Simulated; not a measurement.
The system is CuF2.

```
CELL_PARAMETERS angstrom
3.32000 0.00000 0.00000
0.00000 4.54000 0.00000
-2.78687 0.00000 4.55893
ATOMIC_POSITIONS crystal
Cu 0.00000 0.50000 0.50000
Cu 0.00000 0.00000 0.00000
F 0.25600 0.20000 0.80000
F 0.74400 0.70000 0.70000
F 0.74400 0.80000 0.20000
F 0.25600 0.30000 0.30000
```

Base run:

| Item | Value |
| --- | --- |
| Program | unnamed code |
| Functional | PBEsol |
| Potentials or basis | built-in PAW |
| Cutoff | 420 eV |
| Density cutoff | 1680 eV |
| k mesh | 9 × 6 × 6 |
| Occupations | fermi-dirac, width 0.05 eV |
| Spin | no spin polarisation |
| Hubbard terms | Cu d U = 6 eV |

Its results: band gap on the k mesh none (metal or under the smearing width); pressure -0.1 GPa; largest force 0.263 eV/Å.

**Question.** The run is repeated on the same cell with these changes: hubbard terms from Cu d U = 6 eV to Cu d U = 1 eV. What comes out?

**Answer.** Band gap on the k mesh none (metal or under the smearing width); pressure -0.8 GPa; largest force 0.251 eV/Å.

Caveats: the run has no spin polarisation; U without spin polarisation on a metal has little footing; the PAW data sets come from PBE, with cores solved anew for the run's functional, which leaves a small shift of forces and pressure.

Not every run made on this cell is shown here.

Timing: of two timed runs behind this (PBEsol+U band structure; inputs of 6 atoms), the shorter needed 6.8 s of wall time and the longer 7.1 s, on 2 threads of AMD EPYC 9R45 (Zen 5). Launch command: `dft run input.yaml --threads 2 --pin off --max-ram 5632MiB --backend cpu --events-out ev --progress --plain --runs-dir out`. The hosts were shared with other jobs. The program was a development build.
